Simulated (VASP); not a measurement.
Crystal: BaHCl.

```
Ba Cl H
1.0
     4.40800    0.00000    0.00000
     0.00000    4.40800    0.00000
     0.00000    0.00000    7.20200
Ba Cl H
2 2 2
Direct
  0.50000 0.00000 0.78500
  0.00000 0.50000 0.21500
  0.50000 0.00000 0.35000
  0.00000 0.50000 0.65000
  0.50000 0.50000 0.00000
  0.00000 0.00000 0.00000
```

| Quantity | Value |
| --- | --- |
| Program | VASP 6.6.1 |
| Task | single point |
| Functional | PBE |
| Potentials or basis | VASP PAW PBE potentials, release 64 (Ba_sv, Cl, H) |
| Cutoff | 520 eV |
| k mesh | 6 × 6 × 4 |
| Occupations | fermi-dirac, width 0.05 eV |
| Spin | no spin polarisation |

On this cell: pressure 0.9 GPa; largest force 0.379 eV/Å; band gap on the k mesh 3.29 eV, direct.

The same run follows on a disturbed copy (atoms moved at random, drawn with an rms of 0.05 Å):

```xyz
6
Lattice="4.4080 0.0000 0.0000 0.0000 4.4080 0.0000 0.0000 0.0000 7.2020" Properties=species:S:1:pos:R:3 pbc="T T T"
Ba    2.2190   -0.0393    5.6525
Ba   -0.0049    2.1814    1.5808
Cl    2.1725   -0.0131    2.5287
Cl    0.0120    2.1952    4.6899
H     2.1879    2.1892    0.0273
H     0.0044    0.0267   -0.0032
```

Problem. What does the disturbed cell give?

Solution. The energy moves by +3.4 meV/atom; pressure 1.0 GPa; largest force 0.517 eV/Å; band gap on the k mesh 3.24 eV, direct.

Forces in eV/Å, atoms in the order of the input:
```
Ba  -0.040  0.100  0.478
Ba  -0.033  0.056 -0.513
Cl   0.065 -0.011 -0.079
Cl  -0.021 -0.037  0.114
H    0.033 -0.016 -0.027
H   -0.003 -0.091  0.027
```

Stress tensor (GPa, compression positive):
```
 0.71  0.00  0.10
 0.00  0.72 -0.02
 0.10 -0.02  1.52
```

Caveats: spin-orbit coupling is left out, which moves the levels of the heavy elements.

A k mesh can miss the band edges.

Timing: of two timed runs behind this (PBE single point; inputs of 6 atoms), the shorter took 85 s of wall time and the longer 3.3 min, on one MPI rank of Intel Xeon Platinum 8488C (Sapphire Rapids). Launch command: `mpirun -np 1 vasp_std > vasp.out`. The hosts were shared, so the times are rough.
